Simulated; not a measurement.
Magnetovolume behaviour of CoTe (P63/mmc)

The reference geometry is a structure as deposited in COD (the entry's cell lengths or inner coordinates differ somewhat from later room-temperature determinations); nothing is relaxed.

Settings: LDA, 9×9×6 k mesh, Fermi–Dirac smearing of 0.08 eV. PAW means the program on its default frozen-core files; LAPW is all-electron LAPW. Site moments are integrated in spheres about the atoms, whose radii differ between the methods.

The reference run was typed so:

```yaml
crystal:
  lattice:
    - [3.886, 0.0, 0.0]
    - [-1.943, 3.3653747191, 0.0]
    - [0.0, 0.0, 5.36]
  atoms:
    - { symbol: Co, position: [0.0, 0.0, 0.0], spin: 2.0 }
    - { symbol: Co, position: [0.0, 0.0, 0.5], spin: 2.0 }
    - { symbol: Te, position: [0.3333333333, 0.6666666667, 0.25] }
    - { symbol: Te, position: [0.6666666667, 0.3333333333, 0.75] }
magnetization:
  spin_polarized: true
kpoints:
  mp_grid: { grid: [9, 9, 6] }
scf:
  occupations: { method: fermi_dirac, width: 0.08 }
hamiltonian:
  xc: lda
  pseudopotentials: { kind: paw }
output:
  forces: true
  stress: true
  eigenvalues: true
  populations: true
```

Command: `dft run input.yaml --threads 2 --pin off --max-ram 6144MiB --backend cpu --events-out ev --progress --plain --runs-dir out`

The input for «volume scaled by 0.76» by LAPW differs from it in these lines, output keys apart:

```diff
-    - [3.886, 0.0, 0.0]
-    - [-1.943, 3.3653747191, 0.0]
-    - [0.0, 0.0, 5.36]
+    - [3.5462879282, 0.0, 0.0]
+    - [-1.7731439641, 3.071175435, 0.0]
+    - [0.0, 0.0, 4.8914316251]
-  pseudopotentials: { kind: paw }
+  pseudopotentials: { kind: all_electron, lapw: { basis_error: 0.001 } }
```

The cell shown is scaled evenly to other volumes, and every spin-polarised run starts from the same moments.

The search for lower states is left at its default.

**Question.** Over V/V₀ from 0.7 to 1.2, do the moments collapse, and if so where?

**Answer.** 
```json
{"V/V₀": "0.7", "Å³/atom": "12.27", "M PAW (μB/cell)": "0.00", "M LAPW (μB/cell)": "–", "largest site moment, PAW (μB)": "0.00", "P PAW (GPa)": "82.7", "P LAPW (GPa)": "–", "F − F(unpolarised), PAW (meV/atom)": "0"}
{"V/V₀": "0.76", "Å³/atom": "13.32", "M PAW (μB/cell)": "0.00", "M LAPW (μB/cell)": "0.00", "largest site moment, PAW (μB)": "0.00", "P PAW (GPa)": "48.0", "P LAPW (GPa)": "47.9", "F − F(unpolarised), PAW (meV/atom)": "0"}
{"V/V₀": "0.82", "Å³/atom": "14.37", "M PAW (μB/cell)": "0.00", "M LAPW (μB/cell)": "0.00", "largest site moment, PAW (μB)": "0.00", "P PAW (GPa)": "24.8", "P LAPW (GPa)": "24.8", "F − F(unpolarised), PAW (meV/atom)": "0"}
{"V/V₀": "0.88", "Å³/atom": "15.42", "M PAW (μB/cell)": "0.00", "M LAPW (μB/cell)": "–", "largest site moment, PAW (μB)": "0.00", "P PAW (GPa)": "9.2", "P LAPW (GPa)": "–", "F − F(unpolarised), PAW (meV/atom)": "0"}
{"V/V₀": "0.94", "Å³/atom": "16.47", "M PAW (μB/cell)": "0.00", "M LAPW (μB/cell)": "–", "largest site moment, PAW (μB)": "0.00", "P PAW (GPa)": "-1.4", "P LAPW (GPa)": "–", "F − F(unpolarised), PAW (meV/atom)": "0"}
{"V/V₀": "1", "Å³/atom": "17.52", "M PAW (μB/cell)": "0.00", "M LAPW (μB/cell)": "0.00", "largest site moment, PAW (μB)": "0.00", "P PAW (GPa)": "-8.7", "P LAPW (GPa)": "-8.7", "F − F(unpolarised), PAW (meV/atom)": "0"}
{"V/V₀": "1.06", "Å³/atom": "18.58", "M PAW (μB/cell)": "0.00", "M LAPW (μB/cell)": "–", "largest site moment, PAW (μB)": "0.00", "P PAW (GPa)": "-13.7", "P LAPW (GPa)": "–", "F − F(unpolarised), PAW (meV/atom)": "0"}
{"V/V₀": "1.12", "Å³/atom": "19.63", "M PAW (μB/cell)": "0.00", "M LAPW (μB/cell)": "–", "largest site moment, PAW (μB)": "0.00", "P PAW (GPa)": "-17.0", "P LAPW (GPa)": "–", "F − F(unpolarised), PAW (meV/atom)": "0"}
{"V/V₀": "1.2", "Å³/atom": "21.03", "M PAW (μB/cell)": "1.58", "M LAPW (μB/cell)": "1.58", "largest site moment, PAW (μB)": "0.80", "P PAW (GPa)": "-18.6", "P LAPW (GPa)": "-18.6", "F − F(unpolarised), PAW (meV/atom)": "-2"}
```

The PAW files were made with PBE; the program remakes their cores once for the run's functional and then keeps them frozen.  Spin–orbit coupling is left out although heavy atoms are present. The magnetic state is the one that this cell and start allow. It needn't be the compound's measured order, which may need a larger cell or be absent.

Timing: 22 timed runs behind this (inputs of 4 atoms) took 2 to 60 s of wall time each (median 9.2 s), on 2 threads of Arm Neoverse V2. The hosts were shared, so the times are rough. The program was a development build.
